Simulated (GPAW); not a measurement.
Runs of GPAW 26.7.0 on CuO (Tenorite). The structure is monoclinic, space group C2/c (No. 15). Conventional cell: a = 4.684 Å, b = 3.423 Å, c = 5.129 Å, α = 90.00°, β = 99.54°, γ = 90.00°. Cu (site symmetry -1) is surrounded by 4 O at 1.95 to 1.96 Å. O (site symmetry 2) is surrounded by 4 Cu at 1.95 to 1.96 Å. 

```tsv
task	level	potentials or basis	U	cell	k mesh	cutoff (eV)	smearing	kernel	response ecut	response k mesh	response bands	eta	gap on the mesh (eV)	pressure (GPa)	largest force (eV/Å)
single point	PBEsol+U	PAW data sets generated in the run's folder for this functional, pw	Cu d U = 4.5 eV	as given	8 × 8 × 4	650	fermi-dirac 0.01 eV	-	-	-	-	-	none	-3.4	(a)
single point	PBE+U	GPAW PAW data sets (gpaw-data 1.2.1), pw	Cu d U = 6.2 eV	as given	8 × 8 × 4	650	fermi-dirac 0.01 eV	-	-	-	-	-	none	4.3	0.05
single point	LDA+U	the program's PAW data sets (release 1.2.1) made for this functional, pw	Cu d U = 8 eV	volume scaled by 0.92	8 × 8 × 5	600	fermi-dirac 0.01 eV	-	-	-	-	-	none	1.2	(b)
eps q	LDA+U	the program's PAW data sets (release 1.2.1) made for this functional, pw	Cu d U = 1 eV	as given	8 × 8 × 4	650	fermi-dirac 0.05 eV	RPA	50 eV	8 × 8 × 4	57	-	none	-	-
single point	LDA+U	the program's PAW data sets (release 1.2.1) made for this functional, pw	Cu d U = 1 eV	as given	8 × 8 × 4	650	fermi-dirac 0.01 eV	-	-	-	-	-	none	-10.5	0.39
eps q	PBE+U	GPAW PAW data sets (gpaw-data 1.2.1), pw	Cu d U = 1 eV	atoms moved at random, drawn with an rms of 0.05 Å	8 × 8 × 4	550	fermi-dirac 0.05 eV	RPA	60 eV	9 × 9 × 5	57	-	none	-	-
optical spectrum	LDA+U	the program's PAW data sets (release 1.2.1) made for this functional, pw	Cu d U = 8 eV	volume scaled by 0.92	8 × 8 × 5	600	fermi-dirac 0.05 eV	LR0.2	50 eV	10 × 10 × 6	49	0.1 eV	none	-	-
eps q	LDA+U	the program's PAW data sets (release 1.2.1) made for this functional, pw	Cu d U = 8 eV	volume scaled by 0.92	8 × 8 × 5	600	fermi-dirac 0.05 eV	RPA	60 eV	8 × 8 × 5	57	-	none	-	-
```

Alike in all rows: no spin polarisation.

Problem. Estimate the missing entries.

Solution. (a) 0.18; (b) 0.08.

Caveats: the run has no spin polarisation; U without spin polarisation on a metal has little footing; with this Cu data set, volumes or pressures lay over 1.5 % or 2 GPa off other programs in two to four cells of ten (some runs); the cutoff is short for stress and forces, so pressures can be off by a GPa or more (some runs); response on these states lacks terms of the Hamiltonian (some runs); the intraband term hangs on this k mesh (some runs); the long-wavelength limit can be off by several per cent where d states take part (some runs).

A gap of «none» marks a metal or a gap under the smearing width.

Run times: 8 timed runs behind this (inputs of 4 atoms) took 2.3 to 12 min of wall time each (median 6.4 min), on one thread of Arm Neoverse V1. For example: LDA+U single point (2 runs), 2.3 to 2.7 min each; PBE+U single point, 2.6 min; PBEsol+U single point, 2.7 min. The times give a sense of scale, and aren't a controlled comparison. The hosts were shared with other jobs.
